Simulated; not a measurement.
Here is a calculation.

File input.yaml:

```yaml
crystal:
  lattice:
    - [2.074, -5.74, 0.0]
    - [2.074, 5.74, 0.0]
    - [0.0, 0.0, 4.177]
  atoms:
    - { symbol: Sn, position: [0.12, 0.88, 0.75] }
    - { symbol: Sn, position: [0.88, 0.12, 0.25] }
    - { symbol: S, position: [0.349, 0.651, 0.75] }
    - { symbol: S, position: [0.651, 0.349, 0.25] }
hamiltonian:
  xc: pbesol
  pseudopotentials: { kind: paw }
kpoints:
  mp_grid: { grid: [5, 5, 5] }
scf:
  occupations: { method: fixed }
output:
  forces: true
  stress: true
elastic:
  mode: clamped_ion
  stencil: two_point
```

Potentials or basis: built-in PAW.

The run is started by

```bash
$ dft run input.yaml --threads 2 --pin off --max-ram 5632MiB --backend cpu --events-out ev --progress --plain --runs-dir out
```

(1) Estimate the Voigt bulk modulus.

(2) Predict the largest force.

(3) Estimate the pressure.

Answers

(1) 46 GPa.

(2) 0.484 eV/Å.

(3) -4.3 GPa.

Caveat: the cell is more than 3 GPa from zero pressure, which shifts response properties; the cell was measured hot, at 905 K; the PAW data sets come from PBE, with cores solved anew for the run's functional, which leaves a small shift of forces and pressure.

Cost: the PBEsol elastic-constant run behind this (4 atoms in its input) needed 78 s of wall time on 2 threads of AMD EPYC (Zen 3), with a peak memory of 0.46 GiB. The host was shared, and the program was a development build.
